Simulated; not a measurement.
**Ge (Germanium): lattice vibrations and screening**

The task, for Ge (Germanium): get the zone-centre modes.

Method: DFT PBEsol, scalar-relativistic, plane waves, PAW.

2 further runs of the same task are left out: 2 set aside as unsound or not needed.

**Experimental background.**

The values are for bulk germanium in the cubic diamond structure (Fd-3m); all but the Raman line are taken from reference works and serve as general guides rather than fine tests. The room-temperature lattice constant is 0.5658 nm [5] and the density at 298 K is 5.3234 g/cm³ [6]; the two agree to within 0.1%. At room temperature the linear thermal expansion coefficient is 5.8 × 10⁻⁶ /K and the specific heat is 0.31 J/(g K) [7]. The room-temperature elastic constants are C11 = 1.289, C12 = 0.483 and C44 = 0.671, in units of 10¹² dyn/cm² [3]. Coherent inelastic neutron scattering at room temperature puts the zone-centre optical phonon at 9.02 ± 0.02 THz [1]. Micro-Raman scattering with 488 nm excitation gives 301 cm⁻¹ for the same mode in a bulk reference sample [8], which agrees within the neutron uncertainty. At X the neutron frequencies are 2.38 ± 0.02 THz (TA), 7.14 ± 0.02 THz (the degenerate LA/LO mode) and 8.17 ± 0.03 THz (TO) [1]. At L they are 1.87 ± 0.02 THz (TA), 6.63 ± 0.04 THz (LA), 7.27 ± 0.02 THz (the optical mode of L1 symmetry) and 8.55 ± 0.03 THz (TO) [1].

The fundamental gap is indirect, from Γ8 to L6, and magnetotransmission at 1.5 K gives 0.744 ± 0.001 eV [4]. The 1S indirect exciton, measured at 2.1 and 5.1 K, lies at 0.74046 ± 0.00003 eV [4], lower by the exciton binding energy of roughly 4 meV, so it is not itself the band gap. The direct gap at Γ, from magnetoabsorption, is 0.898 ± 0.001 eV at 1.5 K and 0.805 ± 0.001 eV at 293 K [4], a fall of 0.093 eV on warming. Electroreflectance at 10 K gives a valence-band spin-orbit splitting of 0.297 eV [4]. A static calculation without spin-orbit coupling misses the rise of the valence-band top by a third of this splitting, about 0.1 eV, as well as the zero-point lowering of the gaps, and both omissions make its gaps larger. The pressure coefficients are 5 × 10⁻⁶ eV cm²/kgf for the indirect gap and 12 × 10⁻⁶ eV cm²/kgf for the direct gap [9], or about 0.05 and 0.12 eV/GPa. The static dielectric constant at room temperature is 16.0 [7].

Cyclotron and magnetophonon resonance over 30–100 K give electron masses at the L minimum of 0.0807 ± 0.0008 m0 (transverse) and 1.57 ± 0.03 m0 (longitudinal) [2]. At 30 K the electron mass at Γ is 0.0380 ± 0.0005 m0 from piezomagnetoreflectance, and the split-off hole mass is 0.095 ± 0.007 m0 from piezomagnetoabsorption [2]. Cyclotron resonance at 4 K, with the field along [100], [110] and [111] in turn, gives heavy-hole masses of 0.284 ± 0.001, 0.352 ± 0.004 and 0.376 ± 0.001 m0, and light-hole masses of 0.0438 ± 0.0003, 0.0430 ± 0.0003 and 0.0426 ± 0.0002 m0 [2]. These hole masses describe orbits around the field direction, not the band curvature along it.

Sources

[1] a printed reference work, on heat capacities and phonon frequencies of group IV semiconductors
[2] a printed reference work, on effective masses and transport in group IV semiconductors
[3] a printed reference work, on silicon and semiconductor properties for mechanical sensors
[4] a printed reference work, on band gaps and excitons of Group IV semiconductors
[5] a printed reference work, on introduction to compound semiconductors and their properties
[6] a printed reference work, on unit conversions and silicon and germanium properties
[7] a printed reference work, on semiconductor property tables for germanium, silicon, gallium arsenide
[8] "Defect-free high Sn-content GeSn on insulator grown by rapid melting growth" (2016, doi:10.1038/srep38386)
[9] a printed reference work, on pressure dependence of semiconductor energy gaps

The values used for the comparison:

“Defect-free high Sn-content GeSn on insulator grown by rapid melting growth”, 2016, pmc:5150248 reports, for a bulk crystal of Ge at 300 K: Raman line 301 cm⁻¹.

How close the calculation comes is told below.

## Step 1: The system as given

The structure is cubic, space group Fd-3m (No. 227). Conventional cell: a = 5.677 Å, b = 5.677 Å, c = 5.677 Å, α = 90.00°, β = 90.00°, γ = 90.00°. Ge (site symmetry -43m) has 4 Ge at 2.46 Å as nearest neighbours.

Coordinates:

```
CELL_PARAMETERS angstrom
0.00000 2.83874 2.83874
2.83874 0.00000 2.83874
2.83874 2.83874 0.00000
ATOMIC_POSITIONS crystal
Ge 0.00000 0.00000 0.00000
Ge 0.25000 0.25000 0.25000
```

It is the result of an earlier relaxation at this level (volume 22.88 Å³/atom; gap on the mesh: none (metal)).

## Step 2: Zone-centre modes

Contents of input.yaml:

```yaml
crystal:
  lattice:
    - [0.0, 2.8387418917, 2.8387418917]
    - [2.8387418917, 0.0, 2.8387418917]
    - [2.8387418917, 2.8387418917, 0.0]
  atoms:
    - { symbol: Ge, position: [0.0, 0.0, 0.0] }
    - { symbol: Ge, position: [0.25, 0.25, 0.25] }
basis:
  ecutwfc: 420
kpoints:
  mp_grid: { grid: [14, 14, 14] }
hamiltonian:
  xc: pbesol
scf:
  occupations: { method: fermi_dirac, width: 0.15 }
output:
  eigenvalues: true
phonons:
  method: dfpt
  eigenvectors: true
```

Run with:

```sh
dft run input.yaml --threads 1 --pin off --max-ram 2560MiB --backend cpu --events-out ev --progress --plain --runs-dir out
```

What it wrote:

```text
Warning: RAYON_NUM_THREADS=1 ignored (pool sized by the plan → 1); use --threads N
zone centre: on kpoints.mp_grid the ground state, and the responses unless they are solved on pairs of k-points, stand on 244 of the mesh's 2744 k-points, reduced under 8 symmetry operations, with k and −k counted as one. Each operation leaves every solved displacement unchanged or reverses it
Engine: dft, x86_64-unknown-linux-gnu
Pseudopotentials: kind: paw
Pseudopotential: Ge, paw, valence charge 14, recommended cutoff 420 eV (normal), Ge.paw
Functional definition: PBEsol
  exchange = pbesol_x
  correlation = pbesol_c
Crystal: 2 atoms, lattice volume = 45.752 Å³
Basis set: ecut = 420 eV, 893 PW (Γ), exchange–correlation on 64×64×64 points (8 copies of the dense FFT grid, shifted against one another)
Bands: 18, of which v1, the nominal top of the filled ones, is band 14 counted from 1 (13 counted from 0)
Symmetry: 48 space group operations
k-points: 244 of 2744 (irreducible under 8 space group operations, time reversal used)
Non-local potential: Ge, projectors of the file, l = 0: 2, l = 1: 2, l = 2: 3, l = 3: 1
PAW form: soft (Blöchl's): semilocal exchange-correlation on the pseudo side does not see the compensation charge
PAW frozen core: Ge, regenerated for the run's functional, and the local potential with it (the file was generated under x = pbe(κ = 0.804, μ = 0.2195149727645171), c = pbe(β = 0.06672455060314922))
PAW one-centre angular grid: Ge, 590 points (default); XC on 64 Gauss nodes
Initial density: superposition of atomic densities (neutral atoms: chi_scale 0, normalization atom), corrected by the library's trained network
Initial wavefunctions: pseudopotential atomic-orbital guess
Functional: x = pbesol(κ = 0.804, μ = 0.12345679012345678), c = pbesol(β = 0.046)
SCF iter   1: F=—  HF=-8506.998123 eV  |F-HF|=—  |Δ(HF+E_count)|=         —  Δρ=2.76e-3  dr2=4.20e-3  ethr=1.77e-3  ⟨swp⟩=5.3  Hψ=20171  notcnv=0
preconditioner: auto → Kerker (q_TF=auto, 2.514 Å⁻¹)  [metal: Δε(μ)=0.081 eV  Ē_g=23.312 eV  σ=0.150 eV  W_gap=0.13  n_scr=14 (ndim 8)  ℏωp=29.0 eV  f_vac=0.081  D(μ)=0.09/eV (n_scr^D=0)]
SCF iter   2: F=—  HF=-8506.996756 eV  |F-HF|=—  |Δ(HF+E_count)|=   1.37e-3  Δρ=1.94e-3  dr2=2.29e-3  ethr=1.50e-5  ⟨swp⟩=1.1  Hψ=6377  notcnv=0
SCF iter   3: F=—  HF=-8506.996797 eV  |F-HF|=—  |Δ(HF+E_count)|=   4.10e-5  Δρ=9.25e-4  dr2=2.30e-4  ethr=8.19e-6  ⟨swp⟩=2.0  Hψ=7811  notcnv=0
SCF iter   4: F=—  HF=-8506.996778 eV  |F-HF|=—  |Δ(HF+E_count)|=   1.83e-5  Δρ=4.42e-4  dr2=1.36e-4  ethr=8.20e-7  ⟨swp⟩=2.0  Hψ=7812  notcnv=0
SCF iter   5: F=—  HF=-8506.996706 eV  |F-HF|=—  |Δ(HF+E_count)|=   7.26e-5  Δρ=2.27e-4  dr2=1.57e-5  ethr=4.86e-7  ⟨swp⟩=2.0  Hψ=7812  notcnv=0
SCF iter   6: F=—  HF=-8506.996720 eV  |F-HF|=—  |Δ(HF+E_count)|=   1.39e-5  Δρ=4.63e-5  dr2=3.94e-7  ethr=5.61e-8  ⟨swp⟩=3.0  Hψ=8066  notcnv=0
SCF iter   7: F=—  HF=-8506.996720 eV  |F-HF|=—  |Δ(HF+E_count)|=   6.60e-7  Δρ=1.99e-5  dr2=6.97e-8  ethr=1.41e-9  ⟨swp⟩=2.0  Hψ=7875  notcnv=0
SCF iter   8: F=—  HF=-8506.996720 eV  |F-HF|=—  |Δ(HF+E_count)|=   5.84e-8  Δρ=5.38e-6  dr2=5.35e-9  ethr=2.49e-10  ⟨swp⟩=2.0  Hψ=7614  notcnv=0
SCF iter   9: F=—  HF=-8506.996720 eV  |F-HF|=—  |Δ(HF+E_count)|=   5.46e-9  Δρ=3.56e-7  dr2=2.45e-11  ethr=1.91e-11  ⟨swp⟩=2.0  Hψ=7812  notcnv=0
SCF iter  10: F=-8506.996720 eV  HF=-8506.996720 eV  |F-HF|=7.28e-12  |Δ(HF+E_count)|=  1.09e-11  Δρ=1.81e-8  dr2=8.66e-14  ethr=1.00e-12  ⟨swp⟩=5.0  Hψ=18697  notcnv=0
SCF 1 converged in 10 iterations: F = -8506.996720 eV  dr2 = 8.66e-14
DFPT response loops at Γ: preconditioner auto → Kerker (q_TF=auto, 2.514 Å⁻¹) (partly filled bands, converged f_vac=0.062); β = 1.00, the filter's whole step (`scf.mixing.beta` (0.50) is not read by the response loops under this deck's `scf.mixing.preconditioner`; to damp them name `kerker` or `kerker_dos`, under which they read `scf.mixing.beta`, and type it under 1.00, their step now; both keys bind the ground state too); Broyden in place of MSR1
SCF converged after 10 iterations
Free energy (F): -8506.996720 eV
Harris-Foulkes:  -8506.996720 eV  (|F-HF|=7.28e-12)
Internal energy: -8506.988886 eV  (E = F + TS)
E sigma→0 (E₀):  -8506.992803 eV
Entropy (-TS):   -0.007834 eV (-3.917 meV/atom)
Fermi energy:    8.368470 eV
--- Per-component energies (eV) ---
  E_band       = -305.861464
  E_kinetic    = 222.954392
  E_local      = -4959.036560  (includes V_loc(G=0)·N_el)
  E_nonlocal   = 840.175711
  E_hartree    = 2172.917298
  E_xc         = -149.886355
  E_vxc        = -129.393564  (∫ρ·V_xc dr)
  E_paw        = -3958.121822  (= ΣΔE_a)
  E_vpaw       = -626.396521  (= ΣTr[D̂ρ^β])
  E_aug_tail   = 0.000481  (compensation charges beyond the density's cutoff)
  E_ewald      = -2677.827903
  E_core_change = 1.835872  (= ΣΔE_core)
  E_smearing   = -0.007834  (= −TS)
  E_closure    = 0.000000  (closes the sum)
  Σ components = -8506.996720   (vs F -8506.996720, Δ=0.00e0)
--- Band table (eV; the first three rows and the last of 244) ---
  k-point 0: bands = ["-16.4950", "-16.4950", "-16.4950", "-16.4595", "-16.4595", "-16.2535", "-16.2535", "-16.2535", "-16.2412", "-16.2412", "-4.4141", "8.1899", "8.3015", "8.3015", "8.3015", "10.8244", "10.8244", "10.8244"]
  k-point 1: bands = ["-16.4982", "-16.4982", "-16.4942", "-16.4552", "-16.4552", "-16.2589", "-16.2589", "-16.2544", "-16.2364", "-16.2364", "-4.3522", "6.9499", "8.1765", "8.1765", "9.1141", "10.9910", "10.9910", "11.0869"]
  k-point 2: bands = ["-16.5045", "-16.5045", "-16.4918", "-16.4459", "-16.4459", "-16.2676", "-16.2676", "-16.2572", "-16.2293", "-16.2293", "-4.1680", "5.5669", "7.8909", "7.8909", "9.2286", "11.3721", "11.3721", "11.9826"]
  k-point 243: bands = ["-16.5409", "-16.5409", "-16.4056", "-16.4056", "-16.3541", "-16.3541", "-16.3224", "-16.3224", "-16.1892", "-16.1892", "-0.4684", "-0.4684", "4.4481", "4.4481", "11.9032", "11.9032", "13.6088", "13.6088"]
--- Phonons (Γ-DFPT): 1 representative perturbation + reference, on 244 of 2744 k-points (Σ response iterations 3) ---
  k mesh reduced under 8 symmetry operations, with k and −k counted as one. Each operation leaves every solved displacement unchanged or reverses it
  ASR residual: 1.868e-6 → 0.000e0 eV/Å²; symmetrization residual: 1.078e-12 eV/Å²
  ASR residual per site (eV/Å²): 1.87e-6 1.87e-6
  Γ frequencies (cm⁻¹): 0.00 0.00 0.00 281.95 281.95 281.95
  non-analytic LO–TO correction: not included (Born effective charges unavailable; polar crystals: no LO–TO splitting at Γ)
```

Run time: 25 s. Hardware: 1 thread of Intel Xeon 6975P-C (Granite Rapids), shared host; peak memory 0.95 GiB.

Optical levels at the zone centre, without the three acoustic modes (i: imaginary):

| cm⁻¹ | modes |
| --- | --- |
| 282 | 3 |

Displacements in the lowest optical mode (282 cm⁻¹), eigenvector over the root of the mass, scaled so that the longest move is 1. It is one member of a degenerate level, so its direction within the level is arbitrary.

| atom | x | y | z |
| --- | --- | --- | --- |
| Ge1 | 1.00 | 0.00 | 0.00 |
| Ge2 | -1.00 | 0.00 | 0.00 |

## Step 3: What came out

| quantity | value |
| --- | --- |
| optical modes at Γ | 282 cm⁻¹ |

In words: All optical modes at Γ are real, so no distortion that keeps the cell lowers the energy to second order; that says nothing of other wave vectors. Measured lines, each beside the nearest calculated frequency (matched by position alone): 301 measured, 282 calculated cm⁻¹; the first is 301 cm⁻¹ (300 K; “Defect-free high Sn-content GeSn on insulator grown by rapid melting growth”, 2016, pmc:5150248). Ge is measured to have a gap, so the metal found with PBEsol is a failure of that level. In a metal such response values depend on mesh and smearing, which were not converged here.
